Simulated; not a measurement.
**MgTe: a vibration from a frozen displacement**

These are results of an electronic-structure code, DFT r2SCAN, scalar-relativistic, plane waves, PAW, not measurements. Cutoff 500 eV, Γ-centred 6×6×6 k-points, Gaussian smearing of 0.05 eV. Spin–orbit coupling is left out, which matters for the heavy elements here. No spin polarisation. Energies are free energies at this smearing, counted from the undisturbed cell; pressure is positive in compression.

Zero of the scan (as given, not relaxed at this level; it stands at 0.0 GPa; this zinc-blende form isn't the usual structure):

```
CELL_PARAMETERS angstrom
0.00000 3.23200 3.23200
3.23200 0.00000 3.23200
3.23200 3.23200 0.00000
ATOMIC_POSITIONS crystal
Mg 0.00000 0.00000 0.00000
Te 0.75000 0.75000 0.75000
```

Every Te atom is moved by x along the Cartesian unit vector (0.000, -0.707, -0.707); the cell and all other atoms stay fixed. The cell's volume is 67.52 Å³; the moved atoms weigh 127.600 u together and the others 24.305 u. Some rows repeat others by symmetry and weren't run.

| x (Å) | ΔE (meV/cell) | total force on the moved atoms along the move (eV/Å) | pressure (GPa) |
| --- | --- | --- | --- |
| -0.3000 | 198.52 | 1.3675 | 1.1426 |
| -0.2625 | 150.80 | 1.1786 | 0.8781 |
| -0.2250 | 110.04 | 0.9969 | 0.6509 |
| -0.1500 | 48.39 | 0.6507 | 0.3051 |
| -0.0750 | 12.02 | 0.3212 | 0.0998 |
| 0.0000 | 0.00 | 0.0000 | 0.0318 |
| 0.0750 | 12.02 | -0.3212 | 0.0998 |
| 0.1500 | 48.39 | -0.6507 | 0.3051 |
| 0.2250 | 110.04 | -0.9969 | 0.6509 |
| 0.2625 | 150.80 | -1.1786 | 0.8781 |
| 0.3000 | 198.52 | -1.3675 | 1.1426 |

Problem. What frequency belongs to this motion?

Solution. The force constant is k = −dF/dx = 4.282 eV/Å², from the parabola through x = -0.0750, 0 and 0.0750. In every cell the moved atoms swing against the rest, so the mass is μ = m₁m₂/(m₁ + m₂) = 20.416 u, and ν̃ = 521.5 cm⁻¹ × √(|k|/μ) = 239 cm⁻¹. The pattern needn't be a normal mode: ν̃² is then a weighted mean of the squared nonzero frequencies at the zone centre of this cell, taken without macroscopic field, so it lies between the lowest and the highest of them.

Problem. How far does the harmonic law reach?

Solution. At x = -0.300 Å, kx²/2 = 192.70 meV against the computed 198.52 meV (+3.0 %): the well is still close to harmonic there.

Problem. The pressure changes with x². What does that say about the frequency under compression?

Solution. With E = k(V)x²/2, k ∝ V^(−2γ) and x scaling with the cell as V^(1/3), P − P0 = −∂E/∂V = (2γ − 2/3) ΔE/V. At x = 0.1500 Å, V(P − P0) = 67.52 × 0.27330 / 160.2 eV = 115.18 meV and ΔE = 48.39 meV, so γ = 1/3 + V(P − P0)/(2ΔE) = 1.52. This is the Grüneisen parameter of the motion under uniform scaling of the cell: shrinking the cell evenly by 1 % in volume raises the frequency by about 1.52 %.

Cost: 5 of the runs behind this (r2SCAN single point; inputs of 2 atoms) took 4.4 to 16 s of wall time each (median 16 s), on one thread (processor not recorded). The program was a development build.
